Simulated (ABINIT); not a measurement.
Input of an ABINIT 10.8.3 (patched build) run:

run.abi

```
# Datasets: ground state, then fixed potential
ndtset 2

# Pseudopotentials
pp_dirpath "./"
pseudos "Ir.GGA_PBE-JTH.xml, Sn.GGA_PBE-JTH.xml"

# Structure
acell 4.4816427792 4.4816427792 4.4816427792 Angstrom
rprim
     0.0000000000     0.7071067812     0.7071067812
     0.7071067812     0.0000000000     0.7071067812
     0.7071067812     0.7071067812     0.0000000000
ntypat 2
znucl 77 50
natom 3
typat 1 2 2
xred
     0.0000000000     0.0000000000     0.0000000000
     0.7500000000     0.7500000000     0.7500000000
     0.2500000000     0.2500000000     0.2500000000

# Plane-wave basis
ecut 26.0
pawecutdg 48.0

# Exchange and correlation
ixc -263267
usekden 1
pawxcdev 0

# Bands and occupations
occopt 3
tsmear 0.05 eV

# SCF cycle
nstep 100

# Output
iomode 3
prtwf 0
prteig 0
prtebands 0
enunit 1
prtden1 1
prtkden1 1

# Dataset 1
kptopt1 1
ngkpt1 7 7 7
nshiftk1 1
shiftk1 0.0 0.0 0.0
nband1 26
tolvrs1 1.0e-7

# Dataset 2: bands along G-X-W-K-G-L-U-W-L-K
iscf2 -2
getden2 1
getkden2 1
nband2 32
nbdbuf2 4
tolwfr2 1.0e-11
kptopt2 -9
ndivsm2 5
prteig2 1
prtvol2 -3
kptbounds2
     0.0000000000     0.0000000000     0.0000000000
     0.5000000000     0.0000000000     0.5000000000
     0.5000000000     0.2500000000     0.7500000000
     0.3750000000     0.3750000000     0.7500000000
     0.0000000000     0.0000000000     0.0000000000
     0.5000000000     0.5000000000     0.5000000000
     0.6250000000     0.2500000000     0.6250000000
     0.5000000000     0.2500000000     0.7500000000
     0.5000000000     0.5000000000     0.5000000000
     0.3750000000     0.3750000000     0.7500000000
```

Potentials or basis: JTH PAW PBE v2.0.

The run is started by

```console
$ abinit run.abi > log 2>&1
```

**Question.** Predict the band gap on the k mesh.

**Answer.** None (metal or under the smearing width).

**Question.** What does it give for the pressure?

**Answer.** -1.9 GPa.

Levels at the corners of the path, in eV from the Fermi level:
| point | band 18 | band 19 | band 20 | band 21 | band 22 | band 23 | band 24 | band 25 | band 26 | band 27 |
| --- | --- | --- | --- | --- | --- | --- | --- | --- | --- | --- |
| Γ | -2.28 | -2.28 | -1.87 | 3.73 | 3.73 | 3.73 | 4.35 | 4.35 | 4.35 | 5.07 |
| X | -3.11 | -2.47 | -2.47 | -2.39 | -2.11 | 1.69 | 3.73 | 8.90 | 8.90 | 9.09 |
| W | -2.54 | -2.54 | -2.45 | -2.17 | -0.87 | 3.80 | 3.80 | 5.72 | 6.44 | 7.84 |
| K | -3.25 | -2.71 | -2.16 | -1.62 | -1.27 | 2.28 | 5.03 | 6.20 | 6.49 | 8.45 |
| Γ | -2.28 | -2.28 | -1.87 | 3.73 | 3.73 | 3.73 | 4.35 | 4.35 | 4.35 | 5.07 |
| L | -3.04 | -2.14 | -2.14 | -0.10 | -0.10 | 1.76 | 2.92 | 4.63 | 4.63 | 9.32 |
| U | -3.25 | -2.71 | -2.16 | -1.62 | -1.27 | 2.28 | 5.03 | 6.20 | 6.49 | 8.45 |
| W | -2.54 | -2.54 | -2.45 | -2.17 | -0.87 | 3.80 | 3.80 | 5.72 | 6.44 | 7.84 |
| L | -3.04 | -2.14 | -2.14 | -0.10 | -0.10 | 1.76 | 2.92 | 4.63 | 4.63 | 9.32 |
| K | -3.25 | -2.71 | -2.16 | -1.62 | -1.27 | 2.28 | 5.03 | 6.20 | 6.49 | 8.45 |

Caveat: the PAW data sets were made with another functional, which shifts forces and pressure a little; spin-orbit coupling is left out, which moves the levels of the heavy elements.

A run of the SCAN band structure behind this (3 atoms in its input) took 12 min on one thread of Arm Neoverse V2. The host was shared with other jobs, which can slow a run.
